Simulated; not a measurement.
**WN (001): surface energy and levels**

The task, for WN: relax the bulk, then cut the (001) surface, relax it and get its surface energy and levels.

Computed with an electronic-structure code (DFT PBEsol, scalar-relativistic, plane waves, PAW, unless a step's input says otherwise).

### 1 The structure to begin with

It takes space group P-6m2 (No. 187, hexagonal). The conventional cell has a = 2.890 Å, b = 2.890 Å, c = 2.830 Å, α = 90.00°, β = 90.00°, γ = 120.00°. W (site symmetry -6m2) is surrounded by 6 N at 2.19 Å. N (site symmetry -6m2) is surrounded by 6 W at 2.19 Å.

Coordinates:

```cif
data_structure
_symmetry_space_group_name_H-M 'P-6m2'
_symmetry_Int_Tables_number 187
_cell_length_a 2.8900
_cell_length_b 2.8900
_cell_length_c 2.8300
_cell_angle_alpha 90.000
_cell_angle_beta 90.000
_cell_angle_gamma 120.000
_cell_volume 20.47
loop_
_atom_site_label
_atom_site_type_symbol
_atom_site_symmetry_multiplicity
_atom_site_Wyckoff_symbol
_atom_site_fract_x
_atom_site_fract_y
_atom_site_fract_z
_atom_site_occupancy
W1 W 1 b 0.00000 0.00000 0.50000 1
N1 N 1 e 0.66667 0.33333 0.00000 1
```

The structure comes from the Crystallography Open Database.

### 2 Quick check of gap, pressure and forces

File input.yaml:

```yaml
crystal:
  lattice:
    - [2.8899985204, 0.0, 0.0]
    - [-1.4449992602, 2.5028121356, 0.0]
    - [0.0, 0.0, 2.83]
  atoms:
    - { symbol: W, position: [0.3333333333, 0.6666666667, 0.5] }
    - { symbol: "N", position: [0.0, 0.0, 0.0] }
basis:
  ecutwfc: 420
kpoints:
  mp_grid: { grid: [9, 9, 6] }
hamiltonian:
  xc: pbesol
scf:
  occupations: { method: gaussian, width: 0.1 }
output:
  forces: true
  stress: true
  eigenvalues: true
```

Output (excerpt; [...] marks lines left out):

```text
Warning: RAYON_NUM_THREADS=1 ignored (pool sized by the plan → 1); use --threads N
[...]
Pseudopotentials: kind: paw
Pseudopotential: W, paw, valence charge 14, recommended cutoff 420 eV (normal), W.paw
Pseudopotential: N, paw, valence charge 5, recommended cutoff 420 eV (normal), N.paw
Functional definition: PBEsol
[...]
Crystal: 2 atoms, lattice volume = 20.470 Å³
Basis set: ecut = 420 eV, 405 PW (Γ), exchange–correlation on 40×40×40 points (8 copies of the dense FFT grid, shifted against one another)
Bands: 14, of which v1, the nominal top of the filled ones, is band 10 counted from 1 (9 counted from 0)
Symmetry: 12 space group operations
Space group: P-6m2 (ITA 187), of the structure as read, at distance tolerance 2.7e-5 Å
k-points: 48 of 486 (time reversal used)
[...]
SCF iter   1: F=—  HF=-10635.593912 eV  |F-HF|=—  |Δ(HF+E_count)|=         —  Δρ=2.77e-2  dr2=1.54e-1  ethr=1.77e-3  ⟨swp⟩=5.0  Hψ=3225  notcnv=0
[...]
SCF iter   6: F=-10635.559949 eV  HF=-10635.559949 eV  |F-HF|=6.40e-9  |Δ(HF+E_count)|=   3.02e-9  Δρ=8.64e-6  dr2=1.13e-8  ethr=5.26e-10  ⟨swp⟩=7.9  Hψ=3226  notcnv=0
[...]
SCF converged after 6 iterations
Free energy (F): -10635.559949 eV
[...]
E sigma→0 (E₀):  -10635.555311 eV
Entropy (-TS):   -0.009277 eV (-4.639 meV/atom)
Fermi energy:    22.717996 eV
[...]
--- Forces (eV/Å), atoms counted from 1 ---
  atom   1  W      0.00000000     0.00000000     0.00000000
  atom   2  N      0.00000000     0.00000000     0.00000000
[...]
--- Stress (GPa, compression-positive) ---
       -9.813853       0.000000      -0.000000
       -0.000000      -9.813853      -0.000000
       -0.000000      -0.000000       3.191528
  P = ⅓ Tr σ = -5.4787 GPa (-54.787 kbar)
--- Band table (eV; the first three rows and the last of 48) ---
  k-point 0: bands = ["-52.8817", "-17.0871", "-16.7095", "-16.7095", "3.2266", "16.3990", "16.3990", "16.4296", "18.3549", "23.6863", "24.1975", "24.1975", "24.5253", "24.5253"]
[...]
```

Run time: 2.1 s. Hardware: 1 thread of an Arm CPU, shared host; peak memory 0.27 GiB.

From the probe: pressure -5.5 GPa, largest force 0.00 eV/Å, gap on this mesh none (metal). By this gap the next run takes a mesh of 18×18×14.

### 3 The relaxation

input.yaml: that of step 2 with these lines changed.

```diff
@@ -11,3 +11,3 @@
 kpoints:
-  mp_grid: { grid: [9, 9, 6] }
+  mp_grid: { grid: [18, 18, 14] }
 hamiltonian:
@@ -20 +20,6 @@
   eigenvalues: true
+relax:
+  adjacent_minimum: "off"
+  f_tol: 0.005
+  max_steps: 80
+  cell: { stress_tol: 0.05 }
```

Output:

```text
Warning: RAYON_NUM_THREADS=1 ignored (pool sized by the plan → 1); use --threads N
Engine: dft, aarch64-unknown-linux-gnu
Pseudopotentials: kind: paw
Pseudopotential: W, paw, valence charge 14, recommended cutoff 420 eV (normal), W.paw
Pseudopotential: N, paw, valence charge 5, recommended cutoff 420 eV (normal), N.paw
Functional definition: PBEsol
  exchange = pbesol_x
  correlation = pbesol_c
Crystal: 2 atoms, lattice volume = 20.470 Å³
Basis set: ecut = 420 eV, 405 PW (Γ), exchange–correlation on 40×40×40 points (8 copies of the dense FFT grid, shifted against one another)
Bands: 14, of which v1, the nominal top of the filled ones, is band 10 counted from 1 (9 counted from 0)
Symmetry: 12 space group operations
Space group: P-6m2 (ITA 187), of the structure as read, at distance tolerance 2.7e-5 Å
k-points: 296 of 4536 (time reversal used)
Non-local potential: W, projectors of the file, l = 0: 3, l = 1: 2, l = 2: 2, l = 3: 1
Non-local potential: N, projectors of the file, l = 0: 2, l = 1: 2, l = 2: 1
PAW form: soft (Blöchl's): semilocal exchange-correlation on the pseudo side does not see the compensation charge
PAW frozen core: W, regenerated for the run's functional, and the local potential with it (the file was generated under x = pbe(κ = 0.804, μ = 0.2195149727645171), c = pbe(β = 0.06672455060314922))
PAW frozen core: N, regenerated for the run's functional, and the local potential with it (the file was generated under x = pbe(κ = 0.804, μ = 0.2195149727645171), c = pbe(β = 0.06672455060314922))
PAW one-centre angular grid: W, 590 points (default); XC on 64 Gauss nodes
PAW one-centre angular grid: N, 110 points (default); XC on 64 Gauss nodes
Initial density: superposition of atomic densities (neutral atoms: chi_scale 0, normalization atom), corrected by the library's trained network
Initial wavefunctions: pseudopotential atomic-orbital guess
Functional: x = pbesol(κ = 0.804, μ = 0.12345679012345678), c = pbesol(β = 0.046)
SCF iter   1: F=—  HF=-10635.607938 eV  |F-HF|=—  |Δ(HF+E_count)|=         —  Δρ=2.82e-2  dr2=1.59e-1  ethr=1.77e-3  ⟨swp⟩=5.0  Hψ=19929  notcnv=0
preconditioner: auto → none  [metal: Δε(μ)=0.013 eV  Ē_g=11.341 eV  σ=0.100 eV  W_gap=0.07  n_scr=8 (ndim 8)  ℏωp=27.2 eV  f_vac=0.000  D(μ)=0.83/eV (n_scr^D=8)  sad-step TF]
SCF iter   2: F=—  HF=-10635.589267 eV  |F-HF|=—  |Δ(HF+E_count)|=   1.87e-2  Δρ=1.82e-2  dr2=7.44e-2  ethr=8.39e-4  ⟨swp⟩=1.0  Hψ=6521  notcnv=0  defer=1
SCF iter   3: F=—  HF=-10635.572379 eV  |F-HF|=—  |Δ(HF+E_count)|=   1.69e-2  Δρ=1.70e-3  dr2=3.44e-4  ethr=3.92e-4  ⟨swp⟩=2.4  Hψ=6397  notcnv=0  defer=3
SCF iter   4: F=—  HF=-10635.572270 eV  |F-HF|=—  |Δ(HF+E_count)|=   1.09e-4  Δρ=3.91e-4  dr2=2.79e-5  ethr=1.81e-6  ⟨swp⟩=2.2  Hψ=6536  notcnv=0  defer=3
SCF iter   5: F=—  HF=-10635.572262 eV  |F-HF|=—  |Δ(HF+E_count)|=   8.07e-6  Δρ=3.60e-5  dr2=8.71e-8  ethr=1.47e-7  ⟨swp⟩=2.1  Hψ=6458  notcnv=0  defer=5
SCF iter   6: F=-10635.572262 eV  HF=-10635.572262 eV  |F-HF|=1.44e-9  |Δ(HF+E_count)|=   9.73e-9  Δρ=5.56e-6  dr2=3.49e-9  ethr=4.58e-10  ⟨swp⟩=5.4  Hψ=20159  notcnv=0
SCF 1 converged in 6 iterations: F = -10635.572262 eV  dr2 = 3.49e-9
relax step   1: F+E_penalty+E_count = -10635.57226183 eV  Δ(F+E_penalty+E_count) = +0.000e0 eV  max|allowed force component| = 1.388e-16 eV/Å  Δτ_max = 0.0000 Å  P = -5.697 GPa  Ω = 20.470 Å³  (6 SCF iters, dr2 threshold 1.00e-7 eV, accepted)
Crystal: 2 atoms, lattice volume = 19.776 Å³
Basis set: ecut = 420 eV, 393 PW (Γ), exchange–correlation on 40×40×40 points (8 copies of the dense FFT grid, shifted against one another)
Initial density: handed on by an earlier stage of this run
Initial wavefunctions: those handed on with the density
iter 1 solved again at ethr=1.25e-4 eV; its pass at ethr=3.10e-3 eV (dr2=2.37e-2 eV) is discarded
SCF iter   1: F=—  HF=-10635.582840 eV  |F-HF|=—  |Δ(HF+E_count)|=         —  Δρ=1.13e-2  dr2=2.41e-2  ethr=1.25e-4  ⟨swp⟩=1.0  Hψ=25938  notcnv=0
preconditioner: auto → none  [metal: Δε(μ)=0.013 eV  Ē_g=11.747 eV  σ=0.100 eV  W_gap=0.07  n_scr=8 (ndim 8)  ℏωp=27.7 eV  f_vac=0.000  D(μ)=1.03/eV (n_scr^D=8)]
SCF iter   2: F=—  HF=-10635.575232 eV  |F-HF|=—  |Δ(HF+E_count)|=   7.61e-3  Δρ=3.31e-3  dr2=1.77e-3  ethr=1.25e-4  ⟨swp⟩=2.1  Hψ=5626  notcnv=0
SCF iter   3: F=—  HF=-10635.574926 eV  |F-HF|=—  |Δ(HF+E_count)|=   3.06e-4  Δρ=8.40e-4  dr2=9.34e-5  ethr=9.31e-6  ⟨swp⟩=2.1  Hψ=5729  notcnv=0
SCF iter   4: F=—  HF=-10635.574912 eV  |F-HF|=—  |Δ(HF+E_count)|=   1.36e-5  Δρ=6.48e-5  dr2=3.09e-7  ethr=4.92e-7  ⟨swp⟩=1.9  Hψ=5362  notcnv=0
iter 5 did not close the SCF: its close was put off for the readings that it lacked (scf_convergence_deferred on its scf_iter line)
SCF iter   5: F=-10635.574913 eV  HF=-10635.574913 eV  |F-HF|=1.96e-9  |Δ(HF+E_count)|=   6.64e-8  Δρ=6.73e-6  dr2=4.08e-9  ethr=1.63e-9  ⟨swp⟩=2.7  Hψ=7143  notcnv=0
SCF iter   6: F=-10635.574913 eV  HF=-10635.574913 eV  |F-HF|=5.46e-12  |Δ(HF+E_count)|=  6.68e-10  Δρ=9.16e-7  dr2=5.20e-11  ethr=2.15e-11  ⟨swp⟩=2.2  Hψ=14254  notcnv=0
SCF 2 converged in 6 iterations: F = -10635.574913 eV  dr2 = 5.20e-11
relax step   2: F+E_penalty+E_count = -10635.57491253 eV  Δ(F+E_penalty+E_count) = -2.651e-3 eV  max|allowed force component| = 5.551e-17 eV/Å  Δτ_max = 0.0000 Å  P = +6.618 GPa  Ω = 19.776 Å³  energy of the carried Pulay correction = +2.236e-3 eV  (6 SCF iters, dr2 threshold 2.00e-7 eV, accepted)
Crystal: 2 atoms, lattice volume = 20.146 Å³
iter 1 solved again at ethr=3.64e-5 eV; its pass at ethr=3.10e-3 eV (dr2=6.91e-3 eV) is discarded
SCF iter   1: F=—  HF=-10635.597286 eV  |F-HF|=—  |Δ(HF+E_count)|=         —  Δρ=5.98e-3  dr2=7.07e-3  ethr=3.64e-5  ⟨swp⟩=1.0  Hψ=25621  notcnv=0
preconditioner: auto → none  [metal: Δε(μ)=0.011 eV  Ē_g=11.553 eV  σ=0.100 eV  W_gap=0.06  n_scr=8 (ndim 8)  ℏωp=27.4 eV  f_vac=0.000  D(μ)=1.02/eV (n_scr^D=8)]
SCF iter   2: F=—  HF=-10635.595305 eV  |F-HF|=—  |Δ(HF+E_count)|=   1.98e-3  Δρ=1.87e-3  dr2=6.45e-4  ethr=3.64e-5  ⟨swp⟩=2.0  Hψ=5386  notcnv=0
SCF iter   3: F=—  HF=-10635.595191 eV  |F-HF|=—  |Δ(HF+E_count)|=   1.14e-4  Δρ=4.41e-4  dr2=3.10e-5  ethr=3.39e-6  ⟨swp⟩=1.9  Hψ=5148  notcnv=0
SCF iter   4: F=—  HF=-10635.595183 eV  |F-HF|=—  |Δ(HF+E_count)|=   7.92e-6  Δρ=4.37e-5  dr2=1.43e-7  ethr=1.63e-7  ⟨swp⟩=1.9  Hψ=5171  notcnv=0
iter 5 did not close the SCF: its close was put off for the readings that it lacked (scf_convergence_deferred on its scf_iter line)
SCF iter   5: F=-10635.595183 eV  HF=-10635.595183 eV  |F-HF|=3.35e-10  |Δ(HF+E_count)|=   2.52e-8  Δρ=3.91e-6  dr2=9.37e-10  ethr=7.53e-10  ⟨swp⟩=2.5  Hψ=6755  notcnv=0
SCF iter   6: F=-10635.595183 eV  HF=-10635.595183 eV  |F-HF|=2.36e-11  |Δ(HF+E_count)|=  7.09e-11  Δρ=6.66e-7  dr2=4.36e-11  ethr=4.93e-12  ⟨swp⟩=1.2  Hψ=12650  notcnv=0
SCF 3 converged in 6 iterations: F = -10635.595183 eV  dr2 = 4.36e-11
relax step   3: F+E_penalty+E_count = -10635.59518315 eV  Δ(F+E_penalty+E_count) = -2.027e-2 eV  max|allowed force component| = 1.665e-16 eV/Å  Δτ_max = 0.0000 Å  P = -0.463 GPa  Ω = 20.146 Å³  energy of the carried Pulay correction = +1.033e-3 eV  (6 SCF iters, dr2 threshold 2.00e-7 eV, accepted)
[... 13 lines left out ...]
relax step   4: F+E_penalty+E_count = -10635.59527125 eV  Δ(F+E_penalty+E_count) = -8.810e-5 eV  max|allowed force component| = 1.850e-16 eV/Å  Δτ_max = 0.0000 Å  P = -0.114 GPa  Ω = 20.129 Å³  energy of the carried Pulay correction = +1.090e-3 eV  (6 SCF iters, dr2 threshold 2.00e-7 eV, accepted)
[... 14 lines left out ...]
relax step   5: F+E_penalty+E_count = -10635.59529067 eV  Δ(F+E_penalty+E_count) = -1.942e-5 eV  max|allowed force component| = 2.313e-16 eV/Å  Δτ_max = 0.0000 Å  P = -0.004 GPa  Ω = 20.124 Å³  energy of the carried Pulay correction = +1.107e-3 eV  (6 SCF iters, dr2 threshold 6.00e-8 eV, accepted)
[... 11 lines left out ...]
relax step   6: F+E_penalty+E_count = -10635.59446583 eV  Δ(F+E_penalty+E_count) = +8.248e-4 eV  max|allowed force component| = 2.683e-16 eV/Å  Δτ_max = 0.0000 Å  P = -0.063 GPa  Ω = 20.124 Å³  stress off target by 1.15e-1 GPa  SCF on the basis re-selected at this cell (its energy is not comparable with the rows above)  (6 SCF iters)
[... 14 lines left out ...]
relax step   7: F+E_penalty+E_count = -10635.59448130 eV  Δ(F+E_penalty+E_count) = -1.546e-5 eV  max|allowed force component| = 1.741e-16 eV/Å  Δτ_max = 0.0000 Å  P = +0.000 GPa  Ω = 20.120 Å³  energy of the carried Pulay correction = +1.183e-5 eV  (6 SCF iters, dr2 threshold 3.32e-8 eV, accepted)
iter 1 solved again at ethr=6.13e-8 eV; its pass at ethr=3.10e-3 eV (dr2=1.17e-5 eV) is discarded
SCF iter   1: F=—  HF=-10635.594478 eV  |F-HF|=—  |Δ(HF+E_count)|=         —  Δρ=2.51e-6  dr2=3.13e-10  ethr=6.13e-8  ⟨swp⟩=3.1  Hψ=31461  notcnv=0
eigensolver tolerance schedule: the retry pair's looser diagonalisation over-reported the residual by 37235.54 of it (diagonalisation noise at 2.80 of the residual, at the tolerance the schedule requests for it); recorded, not acted on — ethr = c·dr2/N_el stays at c = 1.0e-1
preconditioner: auto → none  [metal: Δε(μ)=0.006 eV  Ē_g=11.583 eV  σ=0.100 eV  W_gap=0.04  n_scr=8 (ndim 8)  ℏωp=27.5 eV  f_vac=0.000  D(μ)=1.02/eV (n_scr^D=8)]
SCF iter   2: F=—  HF=-10635.594474 eV  |F-HF|=—  |Δ(HF+E_count)|=   4.00e-6  Δρ=1.10e-6  dr2=6.02e-11  ethr=1.65e-12  ⟨swp⟩=3.8  Hψ=10105  notcnv=0
iter 3 did not close the SCF: its close was put off for the readings that it lacked (scf_convergence_deferred on its scf_iter line)
SCF iter   3: F=-10635.594474 eV  HF=-10635.594474 eV  |F-HF|=1.27e-11  |Δ(HF+E_count)|=  3.82e-11  Δρ=6.27e-7  dr2=1.57e-11  ethr=1.00e-12  ⟨swp⟩=1.0  Hψ=4144  notcnv=0
iter 4 did not close the SCF: its close was put off for the readings that it lacked (scf_convergence_deferred on its scf_iter line)
SCF iter   4: F=-10635.594474 eV  HF=-10635.594474 eV  |F-HF|=5.46e-12  |Δ(HF+E_count)|=  1.46e-11  Δρ=3.41e-8  dr2=1.21e-13  ethr=1.00e-12  ⟨swp⟩=1.0  Hψ=4144  notcnv=0
iter 5 did not close the SCF: its close was put off for the readings that it lacked (scf_convergence_deferred on its scf_iter line)
SCF iter   5: F=-10635.594474 eV  HF=-10635.594474 eV  |F-HF|=1.82e-12  |Δ(HF+E_count)|=  3.64e-12  Δρ=1.49e-8  dr2=2.17e-14  ethr=1.00e-12  ⟨swp⟩=1.0  Hψ=4144  notcnv=0
iter 6 did not close the SCF: its close was put off for the readings that it lacked (scf_convergence_deferred on its scf_iter line)
SCF iter   6: F=-10635.594474 eV  HF=-10635.594474 eV  |F-HF|=1.82e-12  |Δ(HF+E_count)|=  1.82e-12  Δρ=8.43e-9  dr2=8.84e-15  ethr=1.00e-12  ⟨swp⟩=1.0  Hψ=4144  notcnv=0
SCF iter   7: F=-10635.594474 eV  HF=-10635.594474 eV  |F-HF|=1.82e-12  |Δ(HF+E_count)|=  1.82e-12  Δρ=2.40e-9  dr2=6.44e-16  ethr=1.00e-12  ⟨swp⟩=2.3  Hψ=11221  notcnv=0
SCF 8 converged in 7 iterations: F = -10635.594474 eV  dr2 = 6.44e-16
relax step   8: F+E_penalty+E_count = -10635.59447366 eV  Δ(F+E_penalty+E_count) = +7.642e-6 eV  max|allowed force component| = 1.741e-16 eV/Å  Δτ_max = 0.0000 Å  P = -0.000 GPa  Ω = 20.120 Å³  stress off target by 1.88e-2 GPa  SCF on the basis re-selected at this cell (its energy is not comparable with the rows above)  (7 SCF iters)
basis re-selected at this cell: Δ(F+E_penalty+E_count) = +7.642e-6 eV, ΔP = -0.000 GPa vs the last step (what re-selecting the basis moved, of the pressure what is left beyond the Pulay correction that the steps carried, after the strain that the cell walked since its last selection, with what the two solves' SCF thresholds leave and, on support functions, any second-order correction that the steps lacked; it is no measure of the basis error at this ecutwfc). This SCF's stress stands 1.88e-2 GPa from its target on what of the cell is left free (relax.cell.stress_tol is 5.00e-2 GPa) and its largest allowed force component is 1.74e-16 eV/Å (relax.f_tol is 5.00e-3 eV/Å): within both
SCF converged after 7 iterations
Free energy (F): -10635.594474 eV
Harris-Foulkes:  -10635.594474 eV  (|F-HF|=1.82e-12)
Internal energy: -10635.589370 eV  (E = F + TS)
E sigma→0 (E₀):  -10635.591922 eV
Entropy (-TS):   -0.005104 eV (-2.552 meV/atom)
Fermi energy:    23.166713 eV
--- Per-component energies (eV) ---
  E_band       = -39.243855
  E_kinetic    = 585.366482
  E_local      = -685.540723  (includes V_loc(G=0)·N_el)
  E_nonlocal   = 48.372081
  E_hartree    = 237.760114
  E_xc         = -326.032263
  E_vxc        = -316.364071  (∫ρ·V_xc dr)
  E_paw        = -8558.681375  (= ΣΔE_a)
  E_vpaw       = -146.597883  (= ΣTr[D̂ρ^β])
  E_aug_tail   = 0.000031  (compensation charges beyond the density's cutoff)
  E_ewald      = -1937.083608
  E_core_change = 0.249891  (= ΣΔE_core)
  E_smearing   = -0.005104  (= −TS)
  E_closure    = 0.000000  (closes the sum)
  Σ components = -10635.594474   (vs F -10635.594474, Δ=0.00e0)
--- Forces (eV/Å), atoms counted from 1 ---
  atom   1  W      0.00000000     0.00000000     0.00000000
  atom   2  N      0.00000000     0.00000000     0.00000000
  max |Σ_I F_I| component: 5.40e-16 eV/Å
--- Stress (GPa, compression-positive) ---
       -0.009773       0.000000       0.000000
        0.000000      -0.009773       0.000000
        0.000000       0.000000       0.018826
  P = ⅓ Tr σ = -0.0002 GPa (-0.002 kbar)
--- Band table (eV; the first three rows and the last of 296) ---
  k-point 0: bands = ["-52.4545", "-16.7340", "-16.2177", "-16.2177", "3.5300", "16.6701", "16.9826", "16.9826", "18.5378", "24.4809", "24.6357", "24.6357", "24.8380", "24.8380"]
  k-point 1: bands = ["-52.4527", "-16.7720", "-16.2147", "-16.2147", "3.6363", "16.3706", "17.0265", "17.0265", "18.7569", "23.8482", "23.8482", "24.6648", "25.4603", "25.4603"]
  k-point 2: bands = ["-52.4476", "-16.8773", "-16.2062", "-16.2062", "3.9423", "15.6339", "17.1519", "17.1519", "19.3248", "22.9510", "22.9510", "25.1537", "25.8599", "25.8599"]
  k-point 295: bands = ["-52.3311", "-17.1910", "-16.8584", "-16.7969", "5.8611", "12.9756", "14.7838", "17.5179", "20.7001", "25.7096", "25.8138", "27.8388", "29.0210", "30.4903"]
--- Relaxed structure (6 steps of the walk, 6 accepted, 2 SCFs on fresh bases) ---
  F+E_penalty+E_count = -10635.59447366 eV   max|allowed force component| = 1.741e-16 eV/Å   (the final SCF, on the basis selected at the relaxed cell)
  cell:  # Å, volume = 20.1198 Å³
    - [2.8436037639846306, -5.150852681611485e-18, -6.782337783317142e-34]
    - [-1.4218018819923153, 2.462633097907739, -1.307772562261176e-34]
    - [-6.641531402583526e-34, -5.3132251220668224e-34, 2.8731335667286864]
  atoms:
    - { symbol: W, position: [0.3333333333333334, 0.6666666666666669, 0.5] }
    - { symbol: N, position: [-3.0814879110195774e-33, -2.775557561562892e-17, -2.967364920549937e-67] }
```

Wall time 77 s (1 thread of an Arm CPU, shared host); peak memory 0.43 GiB.

Relaxation path:

| step | energy from step 1 (eV/cell) | largest force component (eV/Å) | pressure (GPa) | volume (Å³) |
| --- | --- | --- | --- | --- |
| 1 | 0.0000 | 0.0000 | -5.70 | 20.47 |
| 2 | -0.0027 | 0.0000 | 6.62 | 19.78 |
| 3 | -0.0229 | 0.0000 | -0.46 | 20.15 |
| 4 | -0.0230 | 0.0000 | -0.11 | 20.13 |
| 5 | -0.0230 | 0.0000 | 0.00 | 20.12 |
| 6 | -0.0222 | 0.0000 | -0.06 | 20.12 |
| 7 | -0.0222 | 0.0000 | 0.00 | 20.12 |
| 8 | -0.0222 | 0.0000 | 0.00 | 20.12 |

Step 1 is the start. Steps 6, 8 each repeat the geometry before them on a plane-wave basis chosen anew, so the energy can jump there without any move.

|  | before | after | change |
| --- | --- | --- | --- |
| a (Å) | 2.890 | 2.844 | -1.6 % |
| b (Å) | 2.890 | 2.844 | -1.6 % |
| c (Å) | 2.830 | 2.873 | +1.5 % |
| volume (Å³/atom) | 10.23 | 10.06 | -1.7 % |
| shortest distance (Å) | 2.188 | 2.182 | -0.3 % |
| space group (0.01 Å) | P-6m2 | P-6m2 | same |

The run keeps the 12 symmetry operations of the start, so it could not have lowered the symmetry.

### 4 The bulk in the cell of the plane

File input.yaml:

```yaml
crystal:
  lattice:
    - [2.843603764, 0.0, 0.0]
    - [-1.421801882, 2.4626330979, 0.0]
    - [0.0, 0.0, 2.8731335667]
  atoms:
    - { symbol: W, position: [0.3333333333, 0.6666666667, 0.5] }
    - { symbol: "N", position: [0.0, 0.0, 0.0] }
basis:
  ecutwfc: 420
kpoints:
  mp_grid: { grid: [12, 12, 12] }
hamiltonian:
  xc: pbesol
scf:
  occupations: { method: gaussian, width: 0.1 }
output:
  forces: true
  stress: true
  eigenvalues: true
```

Output (excerpt; [...] marks lines left out):

```text
[...]
SCF converged after 6 iterations
Free energy (F): -10635.594445 eV
[...]
E sigma→0 (E₀):  -10635.591949 eV
Entropy (-TS):   -0.004992 eV (-2.496 meV/atom)
Fermi energy:    23.185687 eV
[...]
--- Forces (eV/Å), atoms counted from 1 ---
  atom   1  W      0.00000000     0.00000000     0.00000000
  atom   2  N     -0.00000000     0.00000000     0.00000000
[...]
--- Stress (GPa, compression-positive) ---
       -0.151640      -0.000000       0.000000
       -0.000000      -0.151640       0.000000
        0.000000       0.000000       0.238620
  P = ⅓ Tr σ = -0.0216 GPa (-0.216 kbar)
--- Band table (eV; the first three rows and the last of 133) ---
  k-point 0: bands = ["-52.4551", "-16.7356", "-16.2177", "-16.2177", "3.5305", "16.6699", "16.9829", "16.9829", "18.5386", "24.4813", "24.6350", "24.6350", "24.8384", "24.8384"]
[...]
```

Wall time 3.9 s (1 thread of an Arm CPU, shared host); peak memory 0.31 GiB.

The bulk reference has the slab's in-plane cell, mesh and smearing. Its energy with the smearing taken to zero: -5317.7960 eV/atom.

### 5 The (001) slab

Miller indices refer to the conventional cell of the relaxed bulk, P-6m2 (No. 187): a = 2.844 Å, b = 2.844 Å, c = 2.873 Å, α = 90.00°, β = 90.00°, γ = 120.00°.

Cut from the relaxed bulk: a (001) slab, 10.1 Å thick as cut, with 15 Å of vacuum; its outer planes are N (top) and W (bottom).

The slab as cut. Its planes from the bottom up:

| plane | atoms per cell | height over the lowest (Å) |
| --- | --- | --- |
| 1 | W | 0.00 |
| 2 | N | 1.44 |
| 3 | W | 2.87 |
| 4 | N | 4.31 |
| 5 | W | 5.75 |
| 6 | N | 7.18 |
| 7 | W | 8.62 |
| 8 | N | 10.06 |

(Continued in part 2 of 2.)
